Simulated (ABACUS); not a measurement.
YAu:

```
Au Y
1.0
     3.55900    0.00000    0.00000
     0.00000    3.55900    0.00000
     0.00000    0.00000    3.55900
Au Y
1 1
Direct
  0.00000 0.00000 0.00000
  0.50000 0.50000 0.50000
```

```yaml
Program: ABACUS 3.10.1
Task: single point
Functional: PBE
Potentials_or_basis: PseudoDojo NC SR 0.4.1 PBE standard
Cutoff: 1034 eV
Density_cutoff: 4136 eV
Basis: plane waves
k_mesh: 8 × 8 × 8
Occupations: fermi-dirac, width 0.05 eV
Spin: no spin polarisation
```

On this cell: pressure 3.4 GPa; largest force zero by symmetry; band gap on the k mesh none (metal or under the smearing width).

The same run follows on a disturbed copy (atoms moved at random, drawn with an rms of 0.05 Å):

```
Au Y
1.0
     3.55900    0.00000    0.00000
     0.00000    3.55900    0.00000
     0.00000    0.00000    3.55900
Au Y
1 1
Direct
  0.99804 0.99528 0.01834
  0.50179 0.48875 0.50467
```

Question: What changes?

Answer: The energy (extrapolated to zero smearing) moves by +2.2 meV/atom; pressure 3.5 GPa; largest force 0.156 eV/Å; band gap on the k mesh none (metal or under the smearing width).

Forces in eV/Å, atoms in the order of the input:
```
Au   0.038 -0.065 -0.136
Y   -0.038  0.065  0.136
```

Of two timed runs behind this (PBE single point; inputs of 2 atoms), the shorter took 8 s of wall time and the longer 50 s, on 4 MPI ranks of Intel Xeon 6975P-C (Granite Rapids). Launch command: `OMP_NUM_THREADS=1 mpirun -np 4 abacus > log`. The hosts were shared with other jobs, which can slow a run.
